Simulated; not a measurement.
**Ti6Ge5: field gradients at two levels of theory**

Cell: a refined structure from the COD, ions relaxed with PBE at fixed cell.

Space group Ibam (No. 72); a = 7.9540, b = 16.9150, c = 5.2330 Å.

```
site  Wyckoff  site symmetry       x       y       z
 Ti1       8j            ..m  0.1126  0.1417  0.0000
 Ti5       8j            ..m  0.2423  0.4369  0.0000
 Ti9       8g            .2.  0.5000  0.8085  0.2500
Ge13       8j            ..m  0.2992  0.2889  0.0000
Ge17       8j            ..m  0.4025  0.0679  0.0000
Ge21       4a            222  0.0000  0.0000  0.7500
```

One atom of each set is listed; the run and its k-mesh use a cell of 22 atoms with edges of 9.71, 9.71, 9.71 Å.

First run. All values are calculated (DFT, PBE, plane waves and PAW, scalar-relativistic, 420 eV cutoff, Γ-centred 8×8×8 k-points, Fermi–Dirac smearing 0.05 eV), not measured.

```json
{"site": "Ti1", "V_zz (10²¹ V/m²)": "2.03", "η": "0.52"}
{"site": "Ti5", "V_zz (10²¹ V/m²)": "-2.44", "η": "0.67"}
{"site": "Ti9", "V_zz (10²¹ V/m²)": "-2.99", "η": "0.92"}
{"site": "Ge13", "V_zz (10²¹ V/m²)": "-11.17", "η": "0.58"}
{"site": "Ge17", "V_zz (10²¹ V/m²)": "-11.11", "η": "0.13"}
{"site": "Ge21", "V_zz (10²¹ V/m²)": "-9.92", "η": "0.92"}
```

Second run. The same atoms and settings, except that the functional is LDA.

Question: Given the first result, estimate the second.

Answer: 

```
site    V_zz     η  change of V_zz
 Ti1    2.06  0.50           +0.03
 Ti5   -2.48  0.65           -0.04
 Ti9   -2.99  0.93            0.00
Ge13  -11.20  0.58           -0.03
Ge17  -11.21  0.12           -0.10
Ge21  -10.07  0.91           -0.15
```

The largest change of V_zz is on Ge21, from -9.92 to -10.07. In per cent, |V_zz| changes by 0 to +2 on Ti, 0 to +2 on Ge (all sites that start above 2).

With no gap above 0.1 eV, as in a metal, the gradients converge slowly in k; expect changes of a tenth or more on a denser mesh.
For the second run: At this cell the LDA pressure is -8 GPa, so with LDA the cell would shrink if it were relaxed.

Cost: of two timed runs behind this (inputs of 22 atoms), the shorter took 2.7 min of wall time and the longer 6.7 min, on 4 threads of Arm Neoverse V1. Launch command: `dft run input.yaml --threads 4 --pin off --max-ram 8192MiB --backend cpu --events-out ev --progress --plain --runs-dir out`. The hosts were shared, and the program was a development build.
